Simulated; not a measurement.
Na2WO4 — field gradients at the nuclei

The cell is a computed structure from the Materials Project (it need not be an observed phase), ions relaxed with PBE at fixed cell.

```cif
data_Na2WO4
_symmetry_space_group_name_H-M 'Fd-3m:1'
_symmetry_Int_Tables_number 227
_cell_length_a 9.0749
_cell_length_b 9.0749
_cell_length_c 9.0749
_cell_angle_alpha 90.000
_cell_angle_beta 90.000
_cell_angle_gamma 90.000
loop_
_atom_site_label
_atom_site_type_symbol
_atom_site_symmetry_multiplicity
_atom_site_Wyckoff_symbol
_atom_site_fract_x
_atom_site_fract_y
_atom_site_fract_z
Na Na 16 d 0.1250 0.3750 0.8750
W W 8 a 0.7500 0.7500 0.2500
O O 32 e 0.8641 0.6359 0.1359
```

One atom of each set is listed; the run and its k-mesh use a cell of 14 atoms with edges of 6.42, 6.42, 6.42 Å.

Level of theory: DFT, PBE, plane waves and PAW, scalar-relativistic, 420 eV cutoff, Γ-centred 4×4×4 k-points, Fermi–Dirac smearing 0.02 eV.

C_Q = eQV_zz/h, which is 24.18 MHz for Q = 1 b and V_zz = 10²¹ V/m²; η = (V_xx − V_yy)/V_zz.

23Na: I = 3/2, Q = 104.0 mb; ¹⁷O: I = 5/2, Q = -25.58 mb. Q values from Pyykkö, Mol. Phys. 116, 1328 (2018).

| site | atoms | first shell | V_zz (10²¹ V/m²) | η | C_Q (MHz) |
| --- | --- | --- | --- | --- | --- |
| Na | 4 | 6 O at 2.37 Å | 0.94 | 0.00 | 2.37 |
| W | 2 | 4 O at 1.79 Å | 0.00 | – | – |
| O | 8 | 1 W at 1.79 Å; also 3 Na at 2.37 Å | 2.10 | 0.00 | -1.30 |

An axis of threefold or higher order runs through Na and O, so V_zz lies along it and η is zero. W sits on a cubic site, where every gradient vanishes.

W has no stable isotope with a ground-state quadrupole moment in the table, so no C_Q is given.

Without spin–orbit coupling the gradients at and beside W can be off by some per cent, at some sites by more.

Timing: a run of the calculation behind this (14 atoms in its input) needed 6.4 s of wall time on one thread of AMD EPYC 9R45 (Zen 5). Launch command: `dft run input.yaml --threads 1 --pin off --max-ram 2560MiB --backend cpu --events-out ev --progress --plain --runs-dir out`. The host was shared, so the time is rough. The program was a development build.
